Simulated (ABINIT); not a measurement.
Runs of ABINIT 10.8.3 (patched build) on TlBr. Symmetry: Pm-3m, No. 221, cubic system. The conventional cell has a = 3.980 Å, b = 3.980 Å, c = 3.980 Å, α = 90.00°, β = 90.00°, γ = 90.00°. Around Tl (site symmetry m-3m) lie 8 Br at 3.45 Å. Br (site symmetry m-3m) is surrounded by 8 Tl at 3.45 Å. 

| task | level | potentials or basis | k mesh | cutoff (eV) | fine-grid cutoff | gap on the mesh (eV) | V0 of scaled cells (Å³/atom) | B0 (GPa) |
| --- | --- | --- | --- | --- | --- | --- | --- | --- |
| equation of state | PBEsol | JTH PAW PBE v2.0 | 7 × 7 × 7 | 599 | 1197.3 eV | - | (c) | 27 |
| single point | PBEsol | JTH PAW PBE v2.0 | 6 × 6 × 6 | 463 | 925.187 eV | 1.73 | - | - |
| equation of state | PBEsol | JTH PAW PBE v2.0 sp | 7 × 7 × 7 | 408 | 816.342 eV | - | 30.10 | (b) |
| equation of state | BP86 | JTH PAW PBE v2.0 | 7 × 7 × 7 | 463 | 925.187 eV | - | 33.19 | (a) |
| single point | LDA | JTH PAW LDA v2.0 | 6 × 6 × 6 | 463 | 925.187 eV | 1.67 | - | - |

Alike in all rows: no spin polarisation; cell as given; smearing fermi-dirac 0.05 eV.

Task: Estimate the missing entries.

Result: (a) 19; (b) 29; (c) 29.96.

Caveats: the PAW data sets were made with another functional, which shifts forces and pressure a little (some runs); pressures at fixed basis lie under the slope of the energies (some runs); spin-orbit coupling is left out, which as a rule narrows the gap of such compounds by several tenths of an eV (some runs); this set keeps more shells in the core, which shifts pressures and gaps (some runs).

A k mesh can miss the band edges, and the runs leave out spin-orbit coupling on Br, Tl.

Wall times with 2 atoms in the input: LDA single point, 13 s; PBEsol single point, 20 s; BP86 equation of state, 96 s; PBEsol equation of state (2 runs), 68 s to 2.3 min each. They ran on one thread of Arm Neoverse V1. Launch command: `abinit run.abi > log 2>&1`. This isn't a like-for-like benchmark. The hosts were shared with other jobs, which can slow a run.
